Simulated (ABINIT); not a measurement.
Runs of ABINIT 10.8.3 (patched build) on YSi. Symmetry: Cmcm, No. 63, orthorhombic system. Conventional cell: a = 4.287 Å, b = 10.568 Å, c = 3.834 Å, α = 90.00°, β = 90.00°, γ = 90.00°. Y (site symmetry m2m) has 7 Si at 2.96 to 3.13 Å as nearest neighbours. Around Si (site symmetry m2m) lie 2 Si at 2.49 Å. The cell is a database's computed one.

| task | level | potentials or basis | k mesh | mesh quality | gap on the mesh (eV) | largest force (eV/Å) |
| --- | --- | --- | --- | --- | --- | --- |
| band structure | HCTH407 | JTH PAW PBE v2.0 | 7 × 7 × 7 | not flagged | none | 0.33 |
| band structure | LDA | JTH PAW LDA v2.0 | 7 × 7 × 7 | not flagged | none | (a) |
| single point | PBE | JTH PAW PBE v2.0 | 9 × 9 × 9 | not flagged | none | 0.06 |
| single point | LDA | JTH PAW LDA v2.0 | 6 × 6 × 6 | not flagged | none | 0.12 |
| single point | PBE | JTH PAW PBE v2.0 | 3 × 3 × 3 | coarse | none | 0.09 |
| band structure | WC | JTH PAW PBE v2.0 | 7 × 7 × 7 | not flagged | none | 0.06 |
| band structure | AM05 | JTH PAW PBE v2.0 | 7 × 7 × 7 | not flagged | none | (b) |
| band structure | PBE | JTH PAW PBE v2.0 | 7 × 7 × 7 | not flagged | none | 0.05 |

Alike in all rows: no spin polarisation; cell as given; cutoff (eV) 408; smearing fermi-dirac 0.05 eV.

Estimate the missing entries.

(a) 0.10; (b) 0.08.

Caveats: some runs use coarse meshes; the PAW data sets were made with another functional, which shifts forces and pressure a little (some runs).

A k mesh can miss the band edges, and the runs leave out spin-orbit coupling on Y.

A gap of «none» marks a metal or a gap under the smearing width.

Wall time of the runs with 4 atoms in the input: LDA single point, 61 s; PBE single point (2 runs), 23 s to 3.3 min each; LDA band structure, 3.9 min; PBE band structure, 5 min; HCTH407 band structure, 6 min; AM05 band structure, 6.3 min; WC band structure, 6.4 min. They ran on one thread of Intel Xeon 6975P-C (Granite Rapids). Launch command: `abinit run.abi > log 2>&1`. Each time covers all that its run computed. The hosts were shared with other jobs.
